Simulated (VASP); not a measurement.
**TiPbO3: single point with SCAN+rVV10**

TiPbO3:

```
CELL_PARAMETERS angstrom
3.87955 0.00000 0.00000
0.00000 3.87955 0.00000
0.00000 0.00000 4.28589
ATOMIC_POSITIONS crystal
Pb 0.00000 0.00000 0.12359
Ti 0.50000 0.50000 0.58251
O 0.50000 0.50000 0.99578
O 0.50000 0.00000 0.49416
O 0.00000 0.50000 0.49416
```

The cell is a database's computed one.

| Property | Result |
| --- | --- |
| Program | VASP 6.6.1 |
| Task | single point |
| Functional | SCAN |
| Dispersion | rVV10 |
| Potentials or basis | VASP PAW PBE potentials, release 64 (Pb_d, Ti_sv, O) |
| Cutoff | 520 eV |
| k mesh | 7 × 7 × 6 |
| Occupations | fermi-dirac, width 0.02 eV |
| Spin | no spin polarisation |

* Pressure: -1.9 GPa
* Largest force: 0.096 eV/Å
* Band gap on the k mesh: 2.29 eV, indirect (least direct gap 2.80 eV)

Forces in eV/Å, atoms in the order of the input:
```
Pb   0.000  0.000  0.041
Ti   0.000  0.000  0.096
O    0.000  0.000 -0.074
O    0.000  0.000 -0.032
O    0.000  0.000 -0.032
```

Stress tensor (GPa, compression positive):
```
-1.84  0.00  0.00
 0.00 -1.84  0.00
 0.00  0.00 -1.95
```

Levels at points of the mesh, in eV from the valence-band top:
| k point | band 20 | band 21 | band 22 | band 23 | band 24 | band 25 |
| --- | --- | --- | --- | --- | --- | --- |
| (0.00, 0.00, 0.00) | -1.90 | -1.28 | -1.28 | 2.29 | 3.57 | 3.57 |
| (0.00, 0.00, 0.50) | -1.20 | -1.20 | -0.52 | 2.29 | 3.21 | 4.17 |

Run time: 3 min on 1 thread of Intel(R) Xeon(R) 6975P-C (Granite Rapids), with other jobs on the host, peak memory 0.34 GiB.

Caveat: the PAW data sets were made with another functional, which shifts forces and pressure a little; spin-orbit coupling is left out, which as a rule narrows the gap of such compounds by several tenths of an eV; an odd mesh through Γ misses points on the zone boundary, where band edges often lie.
